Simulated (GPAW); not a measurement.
Ge:

```xyz
2
Lattice="-2.5745 2.5745 1.3974 2.5745 -2.5745 1.3974 2.5745 2.5745 -1.3974" Properties=species:S:1:pos:R:3 pbc="T T T"
Ge    0.0000    0.0000    1.3974
Ge    2.5745    0.0000    0.6987
```

This isn't the form of Ge at room conditions, which is diamond.

* Program: GPAW 26.7.0
* Task: relaxation of cell and atoms
* Functional: BLYP
* Potentials or basis: PAW data sets generated in the run's folder for this functional
* Cutoff: 600 eV
* Basis: pw
* k mesh: 11 × 11 × 11
* Occupations: fermi-dirac, width 0.05 eV
* Spin: no spin polarisation

At the start: pressure 9.6 GPa; volume 18.52 Å³/atom.

**Question.** Where does the relaxation end?

**Answer.** Over 5 steps the energy falls by 71.5 meV/atom and the volume is 21.22 Å³/atom (+14.6 %); space group I4_1/amd (No. 141, to 0.05 Å).

Step by step:
```csv
step,energy change (eV),largest force (eV/Å),pressure (GPa),volume (Å³)
1,0.0000,0.0000,9.57,37.05
2,-0.0474,0.0000,7.47,37.94
3,-0.1405,0.0000,0.95,41.70
4,-0.1429,0.0000,0.12,42.34
5,-0.1429,0.0000,0.00,42.44
```

Final structure:
```yaml
crystal:
  lattice:
    - [-2.69455, 2.69455, 1.46142]
    - [2.69455, -2.69455, 1.46142]
    - [2.69455, 2.69455, -1.46142]
  atoms:
    - { symbol: Ge, position: [0.50000, 0.50000, 0.00000] }
    - { symbol: Ge, position: [0.25000, 0.75000, 0.50000] }
```

Caveat: the real-space grid changes only in steps as the cell moves.

Time and hardware: the BLYP cell relaxation behind this (2 atoms in its input) took 2.6 min of wall time on one thread of Arm Neoverse V1. The host was shared with other jobs, which can slow a run.
